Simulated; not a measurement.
The system is TiCo3.

```
CELL_PARAMETERS angstrom
3.57100 0.00000 0.00000
0.00000 3.57100 0.00000
0.00000 0.00000 3.57100
ATOMIC_POSITIONS crystal
Co 0.50000 0.50000 0.00000
Co 0.50000 0.00000 0.50000
Co 0.00000 0.50000 0.50000
Ti 0.00000 0.00000 0.00000
```

Program: an electronic-structure code. Alike in all runs: task single point; potentials or basis built-in PAW; cell as given; cutoff (eV) 420.

Problem. Order these runs on this cell by their pressure, lowest first.
A. level PBEsol; spin collinear, ferromagnetic start; k mesh 6 × 6 × 6; smearing fermi-dirac 0.05 eV
B. level PBEsol; spin off; k mesh 6 × 6 × 6; smearing fermi-dirac 0.05 eV
C. level PBE; spin collinear, ferromagnetic start; k mesh 8 × 8 × 8; smearing gaussian 0.022 eV

Solution. B (-8.2 GPa), A (-3.6 GPa), C (5.6 GPa).

Caveats: the PAW data sets come from PBE, with cores solved anew for the run's functional, which leaves a small shift of forces and pressure (some runs); the starting moments weren't kept (some runs).

Wall-clock times with 4 atoms in the input: PBEsol single point (2 runs), 0.57 to 1.6 s each; PBE single point, 2.1 s. They ran on 2 threads of AMD EPYC 9B45 (Zen 5). Each time covers all that its run computed. The hosts were shared, and the program was a development build.
